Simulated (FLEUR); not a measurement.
MnAu in FLEUR: convergence with lnonsphr

Input of the first run (lnonsphr 3); the others differ in this setting and in those tied to it:

File inp.xml:

```xml
<?xml version="1.0" encoding="UTF-8" standalone="no"?>
<fleurInput fleurInputVersion="0.39">
   <comment>
      MnAu                                                                                                
   </comment>
   <calculationSetup>
      <cutoffs Kmax="4.19" Gmax="13.0" GmaxXC="13.0" numbands="0"/>
      <scfLoop itmax="60" minDistance="0.00001" maxIterBroyd="15" imix="Anderson" alpha="0.05" precondParam="0.0" spinf="2.0" sdNocoIR="T"/>
      <coreElectrons ctail="T" frcor="F" kcrel="0" coretail_lmax="0"/>
      <xcFunctional name="pbe" relativisticCorrections="F"/>
      <magnetism jspins="2"/>
      <soc l_soc="F" theta="0.0" phi="0.0" spav="F"/>
      <expertModes spex="0" secvar="F"/>
      <geometryOptimization l_f="T" forcealpha="1.0" forcemix="BFGS" epsdisp="0.0005" epsforce="0.0002"/>
      <ldaU l_linMix="F" mixParam="0.05" spinf="1.0"/>
   </calculationSetup>
   <cell>
      <bzIntegration valenceElectrons="34.0" mode="hist" fermiSmearingEnergy="0.00183747">
         <kPointListSelection listName="default-1"/>
         <!-- k-points included here -->
         <xi:include xmlns:xi="http://www.w3.org/2001/XInclude" href="kpts.xml"> </xi:include>
      </bzIntegration>
      <!-- symmetry operations included here -->
      <xi:include xmlns:xi="http://www.w3.org/2001/XInclude" href="sym.xml"> </xi:include>
      <bulkLattice scale="1.0">
         <bravaisMatrix>
            <row-1>    6.0617842262754751     0.0000000000000000     0.0000000000000000</row-1>
            <row-2>    0.0000000000000000     6.0617842262754751     0.0000000000000000</row-2>
            <row-3>    0.0000000000000000     0.0000000000000000     6.0617842262754751</row-3>
         </bravaisMatrix>
      </bulkLattice>
   </cell>
   <atomSpecies>
      <species name="Gold (Au)" element="Au" atomicNumber="79">
         <mtSphere radius="2.34" gridPoints="783" logIncrement="0.017"/>
         <atomicCutoffs lmax="9" lnonsphr="3"/>
         <electronConfig flipSpins="F">
            <coreConfig>(1s1/2) (2s1/2) (2p1/2) (2p3/2) (3s1/2) (3p1/2) (3p3/2) (4s1/2) (3d3/2) (3d5/2) (4p1/2) (4p3/2) (4d3/2) (4d5/2) (4f5/2) (4f7/2)</coreConfig>
            <valenceConfig>(5s1/2) (5p1/2) (5p3/2) (6s1/2) (5d3/2) (5d5/2)</valenceConfig>
            <stateOccupation state="(6s1/2)" spinUp="0.500000" spinDown="0.500000"/>
         </electronConfig>
         <energyParameters s="6" p="6" d="5" f="5"/>
         <lo type="SCLO" l="0" n="5" eDeriv="0"/>
         <lo type="SCLO" l="1" n="5" eDeriv="0"/>
         <lo type="SCLO" l="1" n="5" eDeriv="1"/>
         <lo type="SCLO" l="2" n="5" eDeriv="2"/>
         <lo type="SCLO" l="3" n="5" eDeriv="2"/>
      </species>
      <species name="Manganese 4.001" element="Mn" atomicNumber="25">
         <mtSphere radius="2.34" gridPoints="783" logIncrement="0.016"/>
         <atomicCutoffs lmax="9" lnonsphr="3"/>
         <electronConfig flipSpins="F">
            <coreConfig>(1s1/2) (2s1/2) (2p1/2) (2p3/2)</coreConfig>
            <valenceConfig>(3s1/2) (3p1/2) (3p3/2) (4s1/2) (3d3/2) (3d5/2)</valenceConfig>
            <stateOccupation state="(3d3/2)" spinUp="1.5005" spinDown="0.4995"/>
            <stateOccupation state="(3d5/2)" spinUp="3.0" spinDown="0.0"/>
         </electronConfig>
         <energyParameters s="4" p="4" d="3" f="4"/>
         <lo type="SCLO" l="0" n="3" eDeriv="0"/>
         <lo type="SCLO" l="1" n="3" eDeriv="0"/>
         <lo type="SCLO" l="1" n="3" eDeriv="1"/>
         <lo type="SCLO" l="2" n="3" eDeriv="2"/>
         <lo type="SCLO" l="3" n="4" eDeriv="2"/>
      </species>
   </atomSpecies>
   <atomGroups>
      <atomGroup species="Gold (Au)">
         <relPos label="                   1">-.0006420000 -.0036180000 -.0215510000</relPos>
         <force calculate="T" relaxXYZ="TTT"/>
      </atomGroup>
      <atomGroup species="Manganese 4.001">
         <relPos label="                   2">-.4995450000 -.4855570000 .4986280000</relPos>
         <force calculate="T" relaxXYZ="TTT"/>
      </atomGroup>
   </atomGroups>
   <output dos="F" band="F" slice="F">
      <checks vchk="F" cdinf="F"/>
      <bandDOS minEnergy="-.5*Htr" maxEnergy="0.5*Htr" sigma="0.015" storeEVData="T"/>
      <vacuumDOS vacdos="F" integ="F" star="F" nstars="0" locx1="0.0" locy1="0.0" locx2="0.0" locy2="0.0" nstm="0" tworkf="0.0"/>
      <unfoldingBand unfoldBand="F" supercellX="1" supercellY="1" supercellZ="1"/>
      <plotting iplot="0" polar="F">
         <plot TwoD="T" vec1="  1.0  0.0  0.0" vec2="  0.0  1.0  0.0" vec3="  0.0  0.0  1.0" zero="  0.0  0.0  0.0" file="plot"/>
      </plotting>
      <chargeDensitySlicing numkpt="0" minEigenval="0.0" maxEigenval="0.0" nnne="0" pallst="F"/>
      <specialOutput eonly="F"/>
      <moessbauerParams electricFieldGradient="T" isomerShift="T" coreHyperfine="T" valenceHyperfine="T"/>
      <magneticCircularDichroism mcd="F" energyLo="-10.0" energyUp="0.0"/>
   </output>
  <!-- We include the file relax.xml here to enable relaxations (see documentation) -->
  <xi:include xmlns:xi="http://www.w3.org/2001/XInclude" href="relax.xml"> <xi:fallback/> </xi:include>
</fleurInput>
```

Contents of crystal.txt:

```
MnAu
&input cartesian=F /
3.2077580700  0.0000000000  0.0000000000
0.0000000000  3.2077580700  0.0000000000
0.0000000000  0.0000000000  3.2077580700
1.8897261246
1.0 1.0 1.0

2
79 -0.0006420000  -0.0036180000  -0.0215510000
25 0.5004550000  0.5144430000  0.4986280000 : 4.001

&kpt div1=4 div2=4 div3=4 gamma=T /
```

Potentials or basis: all-electron, FLAPW.

Run with:

```console
$ inpgen -f crystal.txt -profile fastHighL
$ # inp.xml edited to the form shown
$ fleur_MPI
```

The cell isn't the ideal one: atoms moved at random.

The cell comes from a database or a generator and needn't be the stable form of this composition.

Hardware: 1 thread of Arm Neoverse V1, with other jobs on the host.

Question: The values tried are 2, 3, 4, 5, 6, 8, loosest first. From which on does the energy stay within 1 meV/atom of the tightest run that finished?

Answer: From 6 on.

| lnonsphr | energy less the tightest run, at zero smearing (meV/atom) | largest force (eV/Å) | SCF cycles | CPU time (s) | peak memory (GiB) |
| --- | --- | --- | --- | --- | --- |
| 2 | refused | - | - | - | - |
| 3 | 14.38 | 0.419 | 24 | 500 | 0.3 |
| 4 | 6.92 | 0.403 | 24 | 500 | 0.3 |
| 5 | 3.28 | 0.395 | 24 | 500 | 0.3 |
| 6 | 0.91 | 0.391 | 24 | 510 | 0.29 |
| 8 | 0.00 | 0.389 | 24 | 530 | 0.3 |

Against the tightest run, the largest force stays within 0.005 eV/Å from 6 on. The tightest run that finished is the yardstick and may itself not be fully converged.

Caveat, for the tightest run too: the k mesh is coarse (spacing up to 0.49 Å⁻¹), so the values aren't converged. Spin-orbit coupling is left out, which matters for the levels of Au.
